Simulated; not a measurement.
VO2:

```
CELL_PARAMETERS angstrom
2.51207 -1.53360 0.00000
2.51207 1.53360 0.00000
-1.55291 0.00000 4.80323
ATOMIC_POSITIONS crystal
V 0.00000 0.00000 0.00000
O 0.26167 0.26167 0.79892
O 0.73833 0.73833 0.20108
```

The cell comes from a database or a generator and needn't be the stable form of this composition.

Base run:

* Program: an electronic-structure code
* Functional: LDA
* Potentials or basis: all-electron LAPW, scalar-relativistic
* Cutoff: 410 eV (chosen from the basis error)
* Basis error allowed: 0.002 eV/atom
* k mesh: 10 × 10 × 6
* Occupations: fermi-dirac, width 0.05 eV
* Spin: collinear spin, ferromagnetic start
* Starting moments: [2.0, 0.0, 0.0] μB

Its results: pressure -18.2 GPa; net moment 1.00 μB per cell; site moments V +0.91; O -0.03 μB; largest force 1.101 eV/Å.

The run is repeated on the same cell with these changes: functional from LDA to PBEsol. What comes out?

Pressure -13.1 GPa; net moment 1.00 μB per cell; site moments V +0.93; O -0.04 μB; largest force 0.802 eV/Å.

PBEsol binds less tightly than LDA, so the same cell stands under more pressure.

Caveats: forces of over 1 eV/Å show positions far from the minimum, so gaps and moduli don't describe the material at rest (some runs).

Wall time of the runs with 3 atoms in the input: LDA band structure, 33 s; PBEsol band structure, 35 s. They ran on 4 threads of Arm Neoverse V2. Launch command: `dft run input.yaml --threads 4 --pin off --max-ram 12288MiB --backend cpu --events-out ev --progress --plain --runs-dir out`. Each time covers all that its run computed. The hosts were shared, and the program was a development build.
